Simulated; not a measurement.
# WS2 (Tungstenite): a single-point run

The task is a single-point run on WS2 (Tungstenite). The structure is shown as the input types it.

Computed with an electronic-structure code (DFT, PBEsol, PAW with the program's default frozen-core files, scalar-relativistic, unless a step's input says otherwise).

3 further runs of the same task are left out: 3 that didn't finish.

**1. The system as given**

Symmetry: Cm, No. 8, monoclinic system. Conventional cell: a = 5.470 Å, b = 3.158 Å, c = 6.427 Å, α = 90.00°, β = 106.48°, γ = 90.00°. W (site symmetry m) has 6 S at 2.25 to 2.47 Å as nearest neighbours. S (site symmetry m) is surrounded by 3 W at 2.25 to 2.38 Å. Around S (site symmetry m) lie 3 W at 2.41 to 2.47 Å.

Cell or atoms stand a little off a more symmetric structure (R3m at a tolerance of 0.3 Å), so results at this geometry aren't those of that ideal crystal.

As a file:

```xyz
3
Lattice="1.5790 0.9116 6.1633 -1.5790 0.9116 6.1633 0.0000 -1.8233 6.1633" Properties=species:S:1:pos:R:3 pbc="T T T"
W    -0.0474   -0.0273   -0.0464
S     0.0474    0.0273    4.6633
S     0.0000    0.0000    7.7473
```

**2. Running it**

input.yaml reads:

```yaml
crystal:
  lattice:
    - [1.579, 0.9116360751, 6.1633333333]
    - [-1.579, 0.9116360751, 6.1633333333]
    - [0.0, -1.8232721501, 6.1633333333]
  ATOMS:
    - { symbol: W, position: [-0.022509, 0.007491, 0.007491] }
    - { symbol: S, position: [0.272209, 0.242209, 0.242209] }
    - { symbol: S, position: [0.419, 0.419, 0.419] }
kpoints:
  mp_grid: { grid: [11, 11, 11] }
scf:
  occupations: { method: fermi_dirac, width: 0.05 }
  max_iter: 60
hamiltonian:
  xc: pbesol
  pseudopotentials: { kind: paw }
output:
  forces: true
  stress: true
  eigenvalues: true
  efg: { contact_densities: true }
  populations: true
```

On the command line:

```console
$ dft run input.yaml --threads 1 --pin off --max-ram 3072MiB --backend cpu --events-out ev --progress --plain --runs-dir out
```

What it wrote:

```text
Error: YAML parse error: error: line 6 column 3: unknown field `ATOMS`, expected one of checkpoint, saddle_side, structure_sha256, lattice, periodic, space_group, setting, atoms, reduce_to_primitive, conventional_axes, supercell, defects, symmetry, host
 --> <input>:6:3
  |
4 |     - [-1.579, 0.9116360751, 6.1633333333]
5 |     - [0.0, -1.8232721501, 6.1633333333]
6 |   ATOMS:
  |   ^ unknown field `ATOMS`, expected one of checkpoint, saddle_side, structure_sha256, lattice, periodic, space_group, setting, atoms, reduce_to_primitive, conventional_axes, supercell, defects, symmetry, host
7 |     - { symbol: W, position: [-0.022509, 0.007491, 0.007491] }
8 |     - { symbol: S, position: [0.272209, 0.242209, 0.242209] }
  |
```

Run time: 0.02 s. Hardware: 1 thread of Arm Neoverse V1, shared host; peak memory 0.019 GiB.

**3. Reading the log**

Nothing was computed: the input was turned down at the start. The line that matters: «line 6 column 3: unknown field `ATOMS`, expected one of checkpoint, saddle_side, structure_sha256, lattice, periodic, ...»

The parser met a name that isn't among its keywords: a slip in spelling.

Remedy: write the keyword in its listed form.

**4. The mended run**

Besides the cure, the input differs in scf.max_iter.

input.yaml: that of step 2 with these lines changed.

```diff
@@ -5,3 +5,3 @@
     - [0.0, -1.8232721501, 6.1633333333]
-  ATOMS:
+  atoms:
     - { symbol: W, position: [-0.022509, 0.007491, 0.007491] }
@@ -13,3 +13,2 @@
   occupations: { method: fermi_dirac, width: 0.05 }
-  max_iter: 60
 hamiltonian:
```

On the command line:

```console
$ dft run input.yaml --threads 1 --pin off --max-ram 3072MiB --backend cpu --events-out ev --progress --plain --runs-dir out
```

The main lines of its log:

```text
[...]
Basis set: ecut = 420 eV, 1011 PW (Γ), FFT grids on a1−a3, a2−a3, a3, exchange–correlation on 48×48×90 points (8 copies of the dense FFT grid, shifted against one another)
[...]
k-points: 366 of 1331 (time reversal used)
[...]
SCF iter   1: F=—  HF=-12028.838626 eV  |F-HF|=—  |Δ(HF+E_count)|=         —  Δρ=8.45e-3  dr2=6.09e-2  ethr=1.77e-3  ⟨swp⟩=6.0  Hψ=36368  notcnv=0
preconditioner: auto → none  [insulator: Δε(μ)=0.770 eV  Ē_g=8.871 eV  σ=0.050 eV  W_gap=1.00  n_scr=16 (ndim 8)  ℏωp=21.6 eV  f_vac=0.019  D(μ)=0.00/eV (n_scr^D=0)  ε∞_Penn≈6.9]
SCF iter   2: F=—  HF=-12028.856448 eV  |F-HF|=—  |Δ(HF+E_count)|=   1.78e-2  Δρ=9.42e-3  dr2=1.61e-1  ethr=2.34e-4  ⟨swp⟩=3.3  Hψ=14469  notcnv=0  recentre
[...]
SCF iter   7: F=—  HF=-12028.831700 eV  |F-HF|=—  |Δ(HF+E_count)|=   6.46e-6  Δρ=2.47e-5  dr2=1.47e-7  ethr=2.16e-8  ⟨swp⟩=2.0  Hψ=9462  notcnv=0
SCF iter   8: F=-12028.831701 eV  HF=-12028.831701 eV  |F-HF|=1.85e-8  |Δ(HF+E_count)|=   2.13e-7  Δρ=6.11e-6  dr2=9.39e-9  ethr=3.85e-10  ⟨swp⟩=6.0  Hψ=30654  notcnv=0
[...]
SCF converged after 8 iterations
Free energy (F): -12028.831701 eV
[...]
E sigma→0 (E₀):  -12028.831699 eV
[...]
Fermi energy:    12.132391 eV
[...]
  P = ⅓ Tr σ = 3.3416 GPa (33.416 kbar)
[...]
```

It took 46 s on 1 thread of Arm Neoverse V1, shared host; peak memory 0.61 GiB.

**5. Results**

```
                           quantity                    value
                          first try                  refused
                              cause           a misspelt key
                         second try  converged, 8 SCF cycles
energy (zero set by the potentials)           -12028.8317 eV
                           pressure                 3.34 GPa
                    gap on the mesh                  0.76 eV
                      largest force               3.794 eV/Å
```

**Reading.** With the input mended the run converges in 8 SCF cycles. The largest force in the second run is 3.794 eV/Å, so the atoms are not at their relaxed places. The gap of the reference lacks spin-orbit coupling, though the cell holds W.
